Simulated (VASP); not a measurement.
**SrAlSi under changes of volume**

One of the cells (25.417 Å³/atom); the others are scaled copies at fixed shape and fractional positions:

```xyz
3
Lattice="4.2779 0.0000 0.0000 -2.1390 3.7048 0.0000 0.0000 0.0000 4.8111" Properties=species:S:1:pos:R:3 pbc="T T T"
Sr    0.0000    0.0000    0.0000
Si    0.0000    2.4699    2.4056
Al    2.1390    1.2349    2.4056
```

Measurements of this composition are mostly on another form, of space group No. 191.

```yaml
Program: VASP 6.6.1
Functional: PBE
Potentials_or_basis: VASP PAW PBE potentials, release 64 (Sr_sv, Si, Al)
Cutoff: 520 eV
k_mesh: 7 × 7 × 6
Occupations: fermi-dirac, width 0.05 eV
Spin: no spin polarisation
```

```csv
volume (Å³/atom),energy over the lowest point (meV/atom),pressure (GPa)
23.424,20.31,4.4
23.922,9.08,2.9
24.420,?,?
25.417,0.00,-0.8
25.915,3.86,-1.7
26.414,10.60,-2.6
```

Q: What does the run at 24.420 Å³/atom give?

A: Energy over the lowest point 2.24 meV/atom; pressure 1.5 GPa.

Worked out: A Birch-Murnaghan fit of order 3 (a polynomial in V^(-2/3)) to the other rows has its minimum at 25.07 Å³/atom with B0 = V·E''(V) = 56 GPa and B' = 4.3 at fixed shape and positions, which overstates the stiffness. It gives 2.24 meV/atom at 24.420 Å³/atom, against the run's 2.24, and -dE/dV = 1.5 GPa, against 1.5.

Energies are extrapolated to zero smearing.

Cost: 6 timed runs behind this (PBE equation of state; inputs of 3 atoms) needed 24 to 38 s of wall time each (median 27 s), on one MPI rank of Intel Xeon Platinum 8488C (Sapphire Rapids). Launch command: `mpirun -np 1 vasp_std > vasp.out`. The hosts were shared, so the times are rough.
